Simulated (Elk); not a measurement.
CuI (Marshite) under changes of volume

One of the cells (27.859 Å³/atom); the others are scaled copies at fixed shape and fractional positions:

```xyz
2
Lattice="0.0000 3.0315 3.0315 3.0315 0.0000 3.0315 3.0315 3.0315 0.0000" Properties=species:S:1:pos:R:3 pbc="T T T"
I     0.0000    0.0000    0.0000
Cu    4.5473    4.5473    4.5473
```

| Quantity | Value |
| --- | --- |
| Program | Elk 11.2.3 (patched build) |
| Functional | PBEsol |
| Potentials or basis | APW+lo converged |
| rgkmax | 10 |
| k mesh | 8 × 8 × 8 |
| Occupations | fermi-dirac, width 0.05 eV |
| Spin | no spin polarisation |

```csv
volume (Å³/atom),energy over the lowest point (meV/atom),gap on the mesh (eV)
26.188,0.00,1.17
26.745,?,?
27.302,6.52,1.06
27.859,14.26,1.01
28.417,24.39,0.96
28.974,36.71,0.91
29.531,50.85,0.87
```

Q: What does the run at 26.745 Å³/atom give?

A: Energy over the lowest point 1.66 meV/atom; gap on the mesh 1.11 eV.

Worked out: A Birch-Murnaghan fit of order 3 (a polynomial in V^(-2/3)) to the other rows has its minimum at 26.21 Å³/atom with B0 = V·E''(V) = 50 GPa and B' = 5.4. It gives 1.65 meV/atom at 26.745 Å³/atom, against the run's 1.66. A straight line through the other rows of the gap, of slope -2.51 eV per unit of ln V (its deformation potential), gives 1.11 eV, against the run's 1.11.

Energies are extrapolated to zero smearing.

Caveats: spin-orbit coupling is left out, which moves the levels of the heavy elements; some core charge leaks from the spheres.

Cost: 7 timed runs behind this (PBEsol equation of state; inputs of 2 atoms) took 2.5 to 3 min of wall time each (median 2.8 min), on 2 threads of Arm Neoverse V2. Launch command: `OMP_NUM_THREADS=2 elk`. The hosts were shared with other jobs.
